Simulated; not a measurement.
**Symmetry broken, then relaxed in PbIF**

All numbers below come from an electronic-structure code, DFT PBE+D3(BJ), scalar-relativistic, plane waves, PAW. Settings: plane waves to 420 eV, k-mesh 6×6×4 (Γ-centred), Gaussian smearing 0.05 eV. Spin–orbit coupling is left out, which can shift energies with elements as heavy as these. No spin polarisation. Energies are free energies at this smearing, counted from the undisturbed cell; pressure is positive in compression.

Zero of the scan (relaxed at this level):

```
Pb I F
1.0
     4.21843    0.00000    0.00000
     0.00000    4.21843    0.00000
     0.00000    0.00000    8.91386
Pb I F
2 2 2
Direct
  0.50000 0.00000 0.16478
  0.00000 0.50000 0.83522
  0.50000 0.00000 0.66035
  0.00000 0.50000 0.33965
  0.00000 0.00000 0.00000
  0.50000 0.50000 0.00000
```

The atoms are displaced (Å, in the unstrained cell):

```
atom ux uy uz
 Pb1   0.006  -0.025  -0.008
 Pb2   0.006  -0.025  -0.008
  I3  -0.003   0.012   0.004
  I4  -0.003   0.012   0.004
  F5  -0.003   0.012   0.004
  F6  -0.003   0.012   0.004
```

The atoms are then relaxed in that fixed cell.

Q: Does the relaxation return to the undisturbed structure?

A: Yes (up to a choice of domain or origin): same space group and volume, and an energy 0.0 meV/atom from it. The disturbance itself cost 0.3 meV/atom. The final space group reads P4/nmm (tolerance 0.05 Å) and the volume changes by 0.00 %.

Final structure:

```
Pb I F
1.0
     4.21843    0.00000    0.00000
     0.00000    4.21843    0.00000
     0.00000    0.00000    8.91386
Pb I F
2 2 2
Direct
  0.50005 0.99976 0.16477
  0.00005 0.49978 0.83524
  0.49998 0.00011 0.66032
  0.99998 0.50011 0.33967
  0.99997 0.00012 0.00000
  0.49997 0.50012 0.00000
```

The relaxation, step by step (energy from the first step):

```
step  ΔE (meV/atom) largest force component (eV/Å) pressure (GPa)
   1            0.0                           0.041             n/a
   2           -0.1                           0.024             n/a
   3           -0.2                           0.016             n/a
   4           -0.3                           0.001             n/a
```

Frames along the relaxation (Å, eV/Å):

```xyz
6
Lattice="4.218 0.000 0.000 0.000 4.218 0.000 0.000 0.000 8.914" Properties=species:S:1:pos:R:3:forces:R:3 pbc="T T T" step=1
Pb    2.115   -0.025    1.461   -0.007    0.031    0.041
Pb    0.006    2.084    7.437   -0.007    0.029    0.040
I     2.106    0.012    5.890    0.003   -0.013   -0.009
I    -0.003    2.122    3.032    0.002   -0.011   -0.004
F    -0.003    0.012    0.004    0.005   -0.016   -0.033
F     2.106    2.122    0.004    0.004   -0.020   -0.036
6
Lattice="4.218 0.000 0.000 0.000 4.218 0.000 0.000 0.000 8.914" Properties=species:S:1:pos:R:3:forces:R:3 pbc="T T T" step=2
Pb    2.114   -0.020    1.468   -0.005    0.024    0.001
Pb    0.005    2.089    7.444   -0.006    0.024   -0.004
I     2.107    0.010    5.888    0.002   -0.010   -0.008
I    -0.002    2.120    3.031    0.002   -0.010   -0.010
F    -0.002    0.009   -0.002    0.003   -0.013    0.011
F     2.107    2.119   -0.002    0.003   -0.015    0.009
6
Lattice="4.218 0.000 0.000 0.000 4.218 0.000 0.000 0.000 8.914" Properties=species:S:1:pos:R:3:forces:R:3 pbc="T T T" step=3
Pb    2.112   -0.013    1.471   -0.004    0.016   -0.011
Pb    0.003    2.097    7.447   -0.003    0.015   -0.009
I     2.108    0.004    5.884    0.000   -0.001    0.004
I    -0.001    2.114    3.027    0.001   -0.003    0.003
F    -0.002    0.008   -0.001    0.003   -0.014    0.008
F     2.107    2.118   -0.001    0.003   -0.013    0.006
6
Lattice="4.218 0.000 0.000 0.000 4.218 0.000 0.000 0.000 8.914" Properties=species:S:1:pos:R:3:forces:R:3 pbc="T T T" step=4
Pb    2.109   -0.001    1.469    0.000    0.001    0.000
Pb    0.000    2.108    7.445    0.000    0.001    0.000
I     2.109    0.000    5.886    0.000    0.000    0.000
I     0.000    2.110    3.028    0.000    0.000    0.000
F     0.000    0.001    0.000    0.000   -0.001    0.000
F     2.109    2.110    0.000    0.000   -0.001    0.000
```

Cost: 3 runs of about 6.7 core-minutes in all, on Intel Xeon Processor @ 2.50GHz (Skylake/Cascade Lake) (shared hosts).